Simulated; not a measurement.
Runs of the program on TlBi2. Symmetry: P6/mmm, No. 191, hexagonal system. The conventional cell has a = 5.709 Å, b = 5.709 Å, c = 3.394 Å, α = 90.00°, β = 90.00°, γ = 120.00°. Bi (site symmetry -6m2) has 5 Bi at 3.30 to 3.39 Å and 6 Tl at 3.71 Å as nearest neighbours. Around Tl (site symmetry 6/mmm) lie 2 Tl at 3.39 Å and 12 Bi at 3.71 Å. The cell is a database's computed one.

```tsv
task	level	cutoff (eV)	points for each segment of the path	gap on the mesh (eV)	pressure (GPa)
band structure	HSE06	420	4	none	(c)
band structure	HSE03	420	4	none	-0.6
band structure	HSEsol	420	4	none	(a)
single point	r2SCAN0	500	-	none	(b)
single point	HF	420	-	none	3.3
single point	B3LYP	420	-	none	2.4
single point	PBEsol0	420	-	none	-2.8
single point	r2SCAN50	500	-	none	-2.1
```

Alike in all rows: potentials or basis built-in PAW; no spin polarisation; cell as given; k mesh 3 × 3 × 4; smearing fermi-dirac 0.05 eV; the mesh is coarse, so values aren't converged.

Q: Fill in the values left out.

A: (a) -2.6; (b) -1.1; (c) -0.8.

Caveats: all runs use coarse meshes; spin-orbit coupling is left out, which moves the levels of the heavy elements; the PAW data sets come from PBE, with cores solved anew for the run's functional, which leaves a small shift of forces and pressure; the thresholds are loose for stress.

A k mesh can miss the band edges, and the runs leave out spin-orbit coupling on Bi, Tl.

A gap of «none» marks a metal or a gap under the smearing width.

Run times: 8 timed runs behind this (inputs of 3 atoms) took 7.7 to 85 s of wall time each (median 27 s), on 2 threads of various AMD EPYC, Arm Neoverse and Intel Xeon processors. For example: B3LYP single point, 7.7 s; PBEsol0 single point, 14 s; r2SCAN0 single point, 24 s; r2SCAN50 single point, 29 s; HSE03 band structure, 84 s; HSEsol band structure, 85 s. The times give a sense of scale, and aren't a controlled comparison. The hosts were shared, and the program was a development build.
